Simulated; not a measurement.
Relax this structure to zero stress and force, keeping its symmetry:

```xyz
14
Lattice="0.0000 4.9930 4.9930 4.9930 0.0000 4.9930 4.9930 4.9930 0.0000" Properties=species:S:1:pos:R:3 pbc="T T T"
Zn    0.0000    0.0000    0.0000
Zn    2.4965    2.4965    2.4965
Cr    6.2413    6.2413    6.2413
Cr    6.2413    3.7448    3.7448
Cr    3.7448    3.7448    6.2413
Cr    3.7448    6.2413    3.7448
S     3.8366    3.8366    3.8366
S     8.6459    6.3331    6.3331
S     6.1494    6.1494    3.8366
S     6.3331    8.6459    6.3331
S     3.8366    6.1494    6.1494
S     8.6459    8.6459    8.6459
S     6.1494    3.8366    6.1494
S     6.3331    6.3331    8.6459
```

The calculation used DFT PBE, scalar-relativistic, plane waves, PAW.

Cutoff 420 eV; k points 6×6×6 on the computed 14-atom cell (Γ-centred); Gaussian smearing, width 0.10 eV; collinear spin from starting moments 0 0 2.95 2.95 2.95 2.95 0 0 0 0 0 0 0 0 μB.

Problem. What does it relax to?

Solution. The volume rises by 0.25 Å³/atom to 18.04 Å³/atom, and the energy falls by 2.7 meV/atom. The cell ends with a moment of 11.99 μB (only this magnetic start was tried). Final structure:
Space group Fd-3m:1 (No. 227). a = 10.033 Å, b = 10.033 Å, c = 10.033 Å, α = 90.00°, β = 90.00°, γ = 90.00°
```csv
atom,site,symmetry,x,y,z
Zn,8b,-43m,0.0000,0.0000,0.5000
Cr,16c,.-3m,0.1250,0.1250,0.1250
S,32e,.3m,0.3855,0.8855,0.3855
```

Moments started parallel, and an antiferromagnetic order may lie lower.

Cost: 1 run of about 4.2 core-minutes, on Arm Neoverse V2 (shared hosts).